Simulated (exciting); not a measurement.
A run of exciting sodium:

input.xml

```xml
<input>
  <title>SnSb</title>
  <structure speciespath="./" tshift="false">
    <crystal scale="1">
      <basevect>4.069363981539 2.349448390225 6.753403814767</basevect>
      <basevect>-4.069363981539 2.349448390225 6.753403814767</basevect>
      <basevect>0.000000000000 -4.698896780262 6.753403814767</basevect>
    </crystal>
    <species speciesfile="Sb.xml" rmt="2.3">
      <atom coord="0.500000000000 0.500000000000 0.500000000000"/>
    </species>
    <species speciesfile="Sn.xml" rmt="2.3">
      <atom coord="0.000000000000 0.000000000000 0.000000000000"/>
    </species>
  </structure>
  <groundstate do="fromscratch" ngridk="6 6 6" rgkmax="9" gmaxvr="14" lmaxapw="10" lmaxmat="10" lmaxvr="8" xctype="GGA_PBE" stype="Fermi Dirac" swidth="0.00183747" nempty="20" ValenceRelativity="iora*" epsengy="1e-05" epspot="1e-05" maxscl="60" outputlevel="normal">
    <spin spinorb="true"/>
  </groundstate>
  <properties>
    <bandstructure>
      <plot1d>
        <path steps="80">
          <point coord="0 0 0" label="G"/>
          <point coord="0.5 0 0" label="L"/>
          <point coord="0.5 0.2473520975 -0.2473520975" label="B1" breakafter="true"/>
          <point coord="0.7526479025 0.5 0.2473520975" label="B"/>
          <point coord="0.5 0.5 0.5" label="Z"/>
          <point coord="0 0 0" label="G"/>
          <point coord="0.3736760487 0 -0.3736760487" label="X" breakafter="true"/>
          <point coord="0.6263239513 0.3736760487 0" label="Q"/>
          <point coord="0.5 0.5 0" label="F"/>
          <point coord="0.6263239513 0.6263239513 0.2473520975" label="P1"/>
          <point coord="0.5 0.5 0.5" label="Z" breakafter="true"/>
          <point coord="0.5 0 0" label="L"/>
          <point coord="0.7526479025 0.3736760487 0.3736760487" label="P"/>
        </path>
      </plot1d>
    </bandstructure>
  </properties>
</input>
```

Potentials or basis: all-electron LAPW+lo, shipped species files, valence relativity iora*.

Launch:

```bash
$ OMP_NUM_THREADS=1 exciting_smp
```

Hardware: 1 thread of Arm Neoverse V1 (shared host).

Task: Estimate the wall time of this run.

Result: It took 4.5 min on 1 thread of Arm Neoverse V1, on a shared host, peak memory 0.21 GiB. Counts: scf iterations 13, plane waves 400.
